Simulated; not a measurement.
## TiFeH2 single point

Input file of the program:

```yaml
crystal:
  lattice:
    - [4.700856, 0.0, 0.0]
    - [-0.575615, 4.654417, 0.0]
    - [0.0, 0.0, 2.830698]
  atoms:
    - { symbol: H, position: [0.0, 0.0, 0.0] }
    - { symbol: Ti, position: [0.274, 0.231, 0.5] }
    - { symbol: Ti, position: [0.726, 0.769, 0.5] }
    - { symbol: H, position: [0.5, 0.0, 0.0] }
    - { symbol: H, position: [0.0, 0.5, 0.5] }
    - { symbol: H, position: [0.5, 0.5, 0.0] }
    - { symbol: Fe, position: [0.2, 0.736, 0.0] }
    - { symbol: Fe, position: [0.8, 0.264, 0.0] }
  symmetry: { tolerance: 0.0003 }
kpoints:
  mp_grid: { grid: [5, 5, 8], shift: [0, 0, 0] }
  band_path:
    path:
      - [0.0, 0.0, 0.0]
      - [0.0, 0.0, 0.5]
      - [-0.5, 0.0, 0.5]
      - [-0.5, 0.0, 0.0]
      - [0.0, 0.0, 0.0]
      - [-0.5, 0.5, 0.0]
      - [-0.5, 0.5, 0.5]
      - [0.0, 0.0, 0.5]
      - [0.0, 0.5, 0.5]
      - [0.0, 0.5, 0.0]
      - [0.0, 0.0, 0.0]
    npoints: 6
magnetization:
  spin_polarized: false
scf:
  occupations: { method: fermi_dirac }
  lower_state_search: "off"
  max_iter: 200
hamiltonian:
  pseudopotentials: { kind: paw }
  xc: pbe
basis:
  ecutwfc: 420
  fft_grid_basis: typed
output:
  forces: true
  stress: true
  eigenvalues: true
  populations: true
  elf: true
  write_potential: true
  volumetric_format: npy
  dos:
    e_range: [-12, 8]
    de: 0.05
    projected: { site_lists: { Fe: [Fe], H: [H], Ti: [Ti] } }
checkpoint:
  read: saved_state
```

The run starts from an earlier solution of this cell. 

Output (shortened):

```
Free energy (F): -14025.8030 eV
Harris-Foulkes:  -14025.8030 eV  (|F-HF|=4.93e-9)
Internal energy: -14025.6122 eV  (E = F + TS)
E sigma→0 (E₀):  -14025.7076 eV
Entropy (-TS):   -0.1908 eV (-23.852 meV/atom)
Fermi energy:    15.4345 eV
--- Per-component energies (eV) ---
  E_band       = -767.5627
  E_kinetic    = 1314.2078
  E_local      = -6343.8111  (includes V_loc(G=0)·N_el)
  E_nonlocal   = 452.4999
  E_hartree    = 2675.0571
  E_xc         = -472.0021
  E_vxc        = -601.4300  (∫ρ·V_xc dr)
  E_paw        = -4827.5689  (= ΣΔE_a)
  E_vpaw       = -939.1363  (= ΣTr[D̂ρ^β])
  E_aug_tail   = -0.0024  (compensation charges beyond the density's cutoff)
  E_ewald      = -6823.9926
  E_smearing   = -0.1908  (= −TS)
--- Stress (GPa, compression-positive) ---
       -4.2561      -1.6858       0.0000
       -1.6858      -4.3701       0.0000
        0.0000       0.0000      -5.4859
  P = ⅓ Tr σ = -4.7040 GPa (-47.040 kbar)
```

Origin: a database entry at a rescaled volume. Caveats: no spin polarisation, so a magnetic state may lie lower.

The run behind this (8 atoms in its input) took 6.5 s of wall time on one thread (processor not recorded). The program was a development build.
